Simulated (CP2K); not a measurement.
**YS under changes of volume**

One of the cells (20.653 Å³/atom); the others are scaled copies at fixed shape and fractional positions:

```
Y S
1.0
     3.88011    0.00000    0.00000
     1.94005    3.36027    0.00000
     1.94005    1.12009    3.16809
Y S
1 1
Direct
  0.50000 0.50000 0.50000
  0.00000 0.00000 0.00000
```

- Program: CP2K 2026.2
- Functional: PBE
- Potentials or basis: POTENTIAL_UZH Y GTH-PBE-q11, S GTH-PBE-q6; TZVP-MOLOPT-PBE-GTH basis
- Density cutoff: 6123 eV
- k mesh: 8 × 8 × 8
- Occupations: fermi-dirac, width 0.05 eV
- Spin: no spin polarisation

```tsv
volume (Å³/atom)	energy over the lowest point (meV/atom)	pressure (GPa)
19.414	49.25	9.8
19.827	27.52	7.1
20.240	12.50	4.6
20.653	3.53	2.4
21.066	0.00	0.4
21.479	1.37	-1.4
21.892	?	?
```

**Question.** What does the run at 21.892 Å³/atom give?

**Answer.** Energy over the lowest point 7.14 meV/atom; pressure -3.0 GPa.

Worked out: A Birch-Murnaghan fit of order 3 (a polynomial in V^(-2/3)) to the other rows has its minimum at 21.15 Å³/atom with B0 = V·E''(V) = 95 GPa and B' = 4.3. It gives 7.16 meV/atom at 21.892 Å³/atom, against the run's 7.14, and -dE/dV = -3.0 GPa, against -3.0.

Energies are extrapolated to zero smearing.

Caveats: the basis of atomic orbitals isn't converged, which shifts pressures, moduli and gaps.

Timing: 7 timed runs behind this (PBE single point; inputs of 2 atoms) needed 56 to 78 s of wall time each (median 68 s), on one thread of Arm Neoverse V1. Launch command: `OMP_NUM_THREADS=1 cp2k.psmp -i ys_eos.inp -o ys_eos.out`. The hosts were shared with other jobs.
